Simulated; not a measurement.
Computed with DFT PBE, scalar-relativistic, plane waves, PAW. All cells share a 420 eV cutoff and Γ-centred k meshes spaced about 0.3 Å⁻¹ or finer (0.25 for metals, 2π included). Collinear spin where magnetic atoms keep a moment.

These are static total energies at zero pressure.

Two forms of VF₃ were relaxed alike.

1. (ferromagnetic moments up to 1.5 μB) Space group R-3c (No. 167), trigonal, a = 5.294 Å, c = 13.493 Å. V has 6 F at 1.94 Å; F is surrounded by 2 V at 1.94 Å.

2. (ferromagnetic moments up to 1.4 μB) Space group I4mm (No. 107), tetragonal, a = 3.837 Å, c = 9.277 Å. Around V lie 1 F at 1.79 Å and 4 F at 1.93 Å; F on a site of symmetry 2mm is surrounded by 2 V at 1.93 Å; F on a site of symmetry 4mm is surrounded by 1 V at 1.79 Å.

Problem. Which form is favoured at zero pressure, and by what margin per atom?

Solution. Cell 1 is lower, by 210 meV/atom. Cell 1 has the AlF3 type, space group R-3c (No. 167), 13.6 Å³/atom and no gap on its mesh; cell 2 has space group I4mm (No. 107), 17.1 Å³/atom and no gap. Counting F atoms around V (those within 1.25 times the shortest such distance or 1.15 times the sum of covalent radii), cell 1 has V 6 and cell 2 has V 5. Both come from trial cells of a structure search. Cell 1 has the structure into which a cell as deposited in COD relaxes.

Weakly bound directions are ill-defined at this level, which has no dispersion term (I4mm), and this can change margins and order among such cells. No Hubbard U is applied to the open shell of V. The magnetic state reached may not be the lowest. In such compounds a missing gap is often an artefact of a semilocal functional without U, since the open shell pins the Fermi level. With atoms moved at random, cell 1 came back. Cell 2 had no clear such test and can be a saddle point. Some structure types and database cells were kept out of the candidates from the start, so a known form may be missing.

Wall-clock times, where recorded: PBE cell relaxation (4 runs, 4 to 8 atoms), 69 s to 2.7 min each on one thread; PBE phonon run, 6.5 min on 3 threads. They ran on AMD EPYC 9R45 (Zen 5). Launch command of the longest: `dft run input.yaml --threads 3 --pin off --max-ram 7680MiB --backend cpu --events-out ev --progress --plain --runs-dir out`. This isn't a like-for-like benchmark. The hosts were shared, and the program was a development build.
